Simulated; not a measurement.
MnAu2 (I4/mmm); no U.

```
Mn Au
1.0
    -1.68150    1.68150    4.29600
     1.68150   -1.68150    4.29600
     1.68150    1.68150   -4.29600
Mn Au
1 2
Direct
  0.00000 0.00000 0.00000
  0.35000 0.35000 0.00000
  0.65000 0.65000 0.00000
```

Geometry: a structure as deposited in COD (the entry's cell lengths or inner coordinates differ somewhat from later room-temperature determinations); nothing is relaxed.

Settings: PBE, 14×14×14 k mesh, Fermi–Dirac smearing of 0.05 eV. LAPW is all-electron LAPW. Site moments are integrated in spheres about the atoms. Start moments (μB): Mn1 4.

The self-consistent cycle went as follows.

```
iteration  Harris–Foulkes energy less the last (meV)  density residual (eV)  M (μB)  ∫|m| (μB)
        1                                  -1486.346                3.5e+00  3.8744     4.0290
        2                                   -201.310                5.2e-01  3.9905     4.1732
        3                                    -72.909                3.3e-01  4.0005     4.2047
        4                                    -14.862                9.2e-02  4.0015     4.2382
        5                                     -1.141                1.8e-02  4.0051     4.2629
        6                                     -0.086                2.5e-03  4.0051     4.2683
        7                                      0.063                2.2e-04  4.0088     4.2703
        8                                      0.002                1.2e-05  4.0102     4.2690
        9                                      0.000                3.0e-06  4.0104     4.2689
       10                                      0.000                3.7e-07  4.0103     4.2690
       11                                      0.000                7.5e-08  4.0103     4.2690
       12                                      0.000                1.1e-08  4.0103     4.2690
       13                                      0.000                5.1e-09  4.0103     4.2690
```

Site moments (μB): Mn1 3.86, Au2 0.07, Au3 0.07. Cell moment 4.01 μB.

Spin–orbit coupling is left out although heavy atoms are present. These are results for the start and cell typed. The real compound can order otherwise, in a larger cell, or not at all, since semilocal functionals at zero temperature often overstate magnetism.

Timing: the run behind this (3 atoms in its input) took 5.8 min of wall time on 2 threads of Arm Neoverse V1, with a peak memory of 2.8 GiB. Command: `dft run input.yaml --threads 2 --pin off --max-ram 6144MiB --backend cpu --events-out ev --progress --plain --runs-dir out`. The host was shared with other jobs. The program was a development build.
